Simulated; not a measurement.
Space group Pm-3m (No. 221). a = 4.377 Å, b = 4.377 Å, c = 4.377 Å, α = 90.00°, β = 90.00°, γ = 90.00°
```csv
atom,site,symmetry,x,y,z
Zr,3c,4/mm.m,0.0000,0.5000,0.5000
Al,1a,m-3m,0.0000,0.0000,0.0000
```

Equation of state of this Zr$_{3}$Al structure (not necessarily the ground state), with shape and atoms relaxed at each volume where symmetry leaves them free. It has no gap at any of these volumes. The calculation used DFT r2SCAN, scalar-relativistic, plane waves, PAW.

Cutoff 500 eV; k points 10×10×10 on the computed 4-atom cell (Γ-centred); Gaussian smearing, width 0.10 eV; no spin polarisation.

```json
{"V (Å³/atom)": "19.703", "E − E(largest V) (meV/atom)": "3.67", "P (GPa)": "7.03"}
{"V (Å³/atom)": "20.332", "E − E(largest V) (meV/atom)": "-16.27", "P (GPa)": "3.26"}
{"V (Å³/atom)": "20.961", "E − E(largest V) (meV/atom)": "-22.35", "P (GPa)": "-0.02"}
{"V (Å³/atom)": "21.590", "E − E(largest V) (meV/atom)": "-16.41", "P (GPa)": "-2.87"}
{"V (Å³/atom)": "22.219", "E − E(largest V) (meV/atom)": "0.00", "P (GPa)": "-5.36"}
```

**Question.** Fit a third-order Birch–Murnaghan equation to E(V).

**Answer.** V0 = 20.95 Å³/atom, B0 = 102 GPa, B0' = 3.7.

Cost: 5 runs of about 1.7 core-minutes in all, on AMD EPYC 7R43 (Zen 3) (shared hosts).